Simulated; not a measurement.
## All-electron card of LiPb

```
CELL_PARAMETERS angstrom
2.49350 1.43962 2.06267
-2.49350 1.43962 2.06267
0.00000 -2.87925 2.06267
ATOMIC_POSITIONS crystal
Li 0.50000 0.50000 0.50000
Pb 0.00000 0.00000 0.00000
```

Atom numbers follow the list: Li1, Pb2.

The cell is COD entry 1523130, as deposited and not checked against the literature; nothing was relaxed.

Spin–orbit coupling is left out, though it moves levels of the heavy atoms by tenths of an eV or more.

All numbers are computed: DFT, PBE, all-electron LAPW, scalar-relativistic; DFT, PBE, PAW with the program's default frozen-core files, scalar-relativistic.

For LAPW: a Γ-centred 10×10×10 k mesh, Fermi–Dirac smearing of 0.03 eV, basis error target 1 meV/atom, no spin polarisation. PAW takes a cutoff of 420 eV at this cell. The runs share mesh, smearing and spin set-up. Values come from LAPW unless marked.

```
Band gap                                          : none: with an odd electron count and no spin polarisation the bands can't all be full, a metal in this set-up (spin order or a larger cell could open a gap)
Density of states at the Fermi level (0.2 eV bin) : 0.60 states/eV per cell
Pressure at this cell                             : 0.74 GPa
Stress xx, yy, zz (compression positive)          : 0.85, 0.85, 0.54 GPa
Volume per atom                                   : 22.21 Å³
```

Q: Predict this quantity. Löwdin charges (with 0.07 e of the cell spilling out of the atomic basis, so their sizes and signs hang on that basis).

A: Li1 0.67, Pb2 -0.59 e.

Q: Predict this quantity. Bader charges (from the PAW run).

A: Li1 +0.84, Pb2 -0.84 e.

Of two timed runs behind this (inputs of 2 atoms), the shorter took 17 s of wall time and the longer 19 s, on one thread (processor not recorded). Launch command: `dft run input.yaml --threads 1 --pin off --max-ram 2048MiB --backend cpu --events-out ev --progress --plain --runs-dir out`. The program was a development build.
